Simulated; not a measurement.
ZnCdSe2:

```
Cd Se Zn
1.0
     4.22497    0.00000    0.00000
    -2.11248    3.65893    0.00000
     0.00000    0.00000    6.92533
Cd Se Zn
1 2 1
Direct
  0.66667 0.33333 0.49714
  0.00000 0.00000 0.64220
  0.66667 0.33333 0.10854
  0.00000 0.00000 0.00013
```

The cell comes from a database or a generator and needn't be the stable form of this composition.

```yaml
Program: an electronic-structure code
Task: single point
Functional: PBE
Potentials_or_basis: built-in PAW
Cutoff: "420 eV (not typed: the program's choice for these potentials)"
k_mesh: 7 × 7 × 4
Occupations: fermi-dirac, width 0.05 eV
Spin: no spin polarisation
```

On this cell: pressure -0.3 GPa; largest force 0.091 eV/Å; band gap on the k mesh 0.66 eV, direct.

The same run follows on a disturbed copy (atoms moved at random, drawn with an rms of 0.05 Å):

```
Cd Se Zn
1.0
     4.22497    0.00000    0.00000
    -2.11248    3.65893    0.00000
     0.00000    0.00000    6.92533
Cd Se Zn
1 2 1
Direct
  0.65969 0.32355 0.49491
  0.00376 0.01032 0.64133
  0.66589 0.33163 0.10810
  0.00066 0.01092 0.99498
```

Problem. What does the disturbed cell give?

Solution. The energy moves by +4.6 meV/atom; pressure -0.1 GPa; largest force 0.339 eV/Å; band gap on the k mesh 0.65 eV, direct.

Forces on the atoms (eV/Å):
```
Cd   0.020  0.299 -0.092
Se  -0.017 -0.327 -0.085
Se  -0.079  0.149 -0.028
Zn   0.075 -0.121  0.205
```

Stress tensor (GPa, compression positive):
```
 0.33 -0.04 -0.09
-0.04 -1.10 -0.26
-0.09 -0.26  0.33
```

Caveats: odd divisions of the mesh miss points on the zone boundary, where band edges often lie, so the gap on the mesh can be too wide.

Time and hardware: of two timed runs behind this (PBE single point; inputs of 4 atoms), the shorter took 7.2 s of wall time and the longer 14 s, on 2 threads of Intel Xeon at 2.6 GHz (Ice Lake). Launch command: `dft run input.yaml --threads 2 --pin off --max-ram 5120MiB --backend cpu --events-out ev --progress --plain --runs-dir out`. The hosts were shared, and the program was a development build.
